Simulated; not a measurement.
**Where the states of MgPd lie**

```cif
data_structure
_symmetry_space_group_name_H-M 'P 1'
_symmetry_Int_Tables_number 1
_cell_length_a 3.1600
_cell_length_b 3.1600
_cell_length_c 3.1600
_cell_angle_alpha 90.000
_cell_angle_beta 90.000
_cell_angle_gamma 90.000
_cell_volume 31.55
loop_
_atom_site_label
_atom_site_type_symbol
_atom_site_fract_x
_atom_site_fract_y
_atom_site_fract_z
_atom_site_occupancy
Mg1 Mg 0.00000 0.00000 0.00000 1
Pd1 Pd 0.50000 0.50000 0.50000 1
```

The runs use the primitive cell with vectors (3.160, 0.000, 0.000), (0.000, 3.160, 0.000), (0.000, 0.000, 3.160) Å, to which the k mesh refers.

Conventional cell: a = 3.160 Å, b = 3.160 Å, c = 3.160 Å, α = 90.00°, β = 90.00°, γ = 90.00°. Mg (atom 1) is surrounded by 8 Pd at 2.74 Å. Around Pd (atom 2) lie 8 Mg at 2.74 Å.

The cell is COD entry 1538006, as deposited and not checked against the literature; nothing was relaxed.

Spin polarisation is left out, and whether a magnetic state lies lower isn't shown here.

The calculation used an electronic-structure code, DFT, PBE, all-electron LAPW, scalar-relativistic.

Sampling and basis: a Γ-centred 12×12×12 k mesh, Fermi–Dirac smearing of 0.03 eV, basis error target 1 meV/atom, no spin polarisation.

States per eV and cell, averaged over 0.6 eV, from -7.6 to 4.8 eV, with energies (bin centres) from the Fermi level; empty bins are left out. The partial columns, the largest 2 alone, are projections on Löwdin-orthogonalised atomic shells (those that the program's projection atoms carry: the occupied ones and, for some elements, an empty d or f shell; other empty shells have no column), summed over atoms of an element. Weights on diffuse s and p shells depend on that basis and aren't pure angular character.

| E (eV) | total | Pd 4d | Mg 3s |
| --- | --- | --- | --- |
| -7.4 | 0.06 | 0.00 | 0.06 |
| -6.8 | 0.18 | 0.00 | 0.16 |
| -6.2 | 0.27 | 0.02 | 0.23 |
| -5.6 | 0.39 | 0.06 | 0.29 |
| -5.0 | 0.81 | 0.35 | 0.37 |
| -4.4 | 1.66 | 1.24 | 0.35 |
| -3.8 | 4.15 | 3.80 | 0.14 |
| -3.2 | 2.90 | 2.77 | 0.03 |
| -2.6 | 5.11 | 4.88 | 0.13 |
| -2.0 | 2.66 | 2.33 | 0.21 |
| -1.4 | 0.82 | 0.51 | 0.20 |
| -0.8 | 0.37 | 0.09 | 0.14 |
| -0.2 | 0.61 | 0.13 | 0.07 |
| 0.4 | 0.79 | 0.13 | 0.06 |
| 1.0 | 0.64 | 0.07 | 0.05 |
| 1.6 | 0.56 | 0.05 | 0.04 |
| 2.2 | 0.48 | 0.03 | 0.02 |
| 2.8 | 0.40 | 0.02 | 0.01 |
| 3.4 | 0.43 | 0.01 | 0.01 |
| 4.0 | 0.53 | 0.01 | 0.03 |
| 4.6 | 0.69 | 0.02 | 0.04 |

Which of the resolved shells contributes most within 0.3 eV of the Fermi level?

Pd 4d, with 21 % of all states there; Mg 3s follows with 8 %.

Where is the centre of the filled Pd 4d states between -14 eV and the top of the filled states?

-3.05 eV from the Fermi level.

The run behind this (2 atoms in its input) took 14 s of wall time on one thread (processor not recorded). The program was a development build.
